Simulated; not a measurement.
## What moves the field gradients of SnO₂?

Cell of run 1: a computed structure from the Materials Project (it need not be an observed phase), atoms as given.

Space group Pnnm (No. 58); a = 4.7880, b = 4.8666, c = 3.2409 Å.

```csv
site,Wyckoff,site symmetry,x,y,z
Sn,2a,..2/m,0.5000,0.5000,0.5000
O,4g,..m,0.2919,0.3210,0.0000
```

One atom of each set is listed.

Relaxed positions (PBE, cell held):

Sn (0.5000, 0.5000, 0.5000)
O (0.3042, 0.3089, 0.0000)

All runs are DFT with the program (plane waves and PAW, scalar-relativistic unless spin–orbit coupling is named, Γ-centred meshes, Fermi–Dirac smearing where given) in this cell.

Run 1: PBE, atoms as given; 420 eV, 7×7×10 k-points, smearing 0.01 eV.
Run 2: r2SCAN, atoms as given; 500 eV, 7×7×10 k-points, smearing 0.01 eV.
Run 3: PBE, atoms relaxed; 420 eV, 7×7×10 k-points, smearing 0.01 eV.
Run 4: r2SCAN, at the relaxed atoms; 500 eV, 7×7×10 k-points, smearing 0.01 eV.
Run 5: r2SCAN, atoms relaxed; 500 eV, 7×7×10 k-points, smearing 0.01 eV.

(1) What does each run give, and what moves the gradients most?

## Answers

(1) 

```
run   Sn V_zz (η)     O V_zz (η)
  1  -5.13 (0.85)  -11.23 (0.13)
  2  -5.05 (0.86)  -10.99 (0.11)
  3  -5.11 (0.89)  -11.26 (0.13)
  4  -5.03 (0.90)  -11.00 (0.11)
  5  -5.25 (0.80)  -10.98 (0.10)
```

V_zz in 10²¹ V/m². Against run 1, the gradient tensors on these sites move by at most 0.24 in run 2 (O), 0.56 in run 3 (Sn), 0.60 in run 4 (Sn), 0.64 in run 5 (Sn). Taken one at a time, the positions of the atoms (as given or relaxed) move the tensors on these sites by up to 0.65 (largest principal value of the change, on Sn), the functional (r2SCAN with its higher cutoff) by 0.26 (O).

Without spin–orbit coupling (the program notes it for Sn) the gradients can shift by some per cent, and by up to a factor of two, as the program warns. Without spin–orbit coupling (the program notes it for Sn) the gradients can shift by some per cent, and by up to a factor of two, as the program warns. With these PAW files V_zz is typically within 2 to 3 % of all-electron values, but misses above 10 % occur on Sn. The cell isn't the equilibrium one in runs 2, 4, 5 (calculated pressure -8, -8, -8 GPa), and the entry's cell may itself be off.

Run times: 5 timed runs behind this (inputs of 6 atoms) needed 33 s to 3.5 min of wall time each (median 71 s), on one thread of Arm Neoverse N1. Launch command: `dft run input.yaml --threads 1 --pin off --max-ram 3072MiB --backend cpu --events-out ev --progress --plain --runs-dir out`. The hosts were shared with other jobs. The program was a development build.
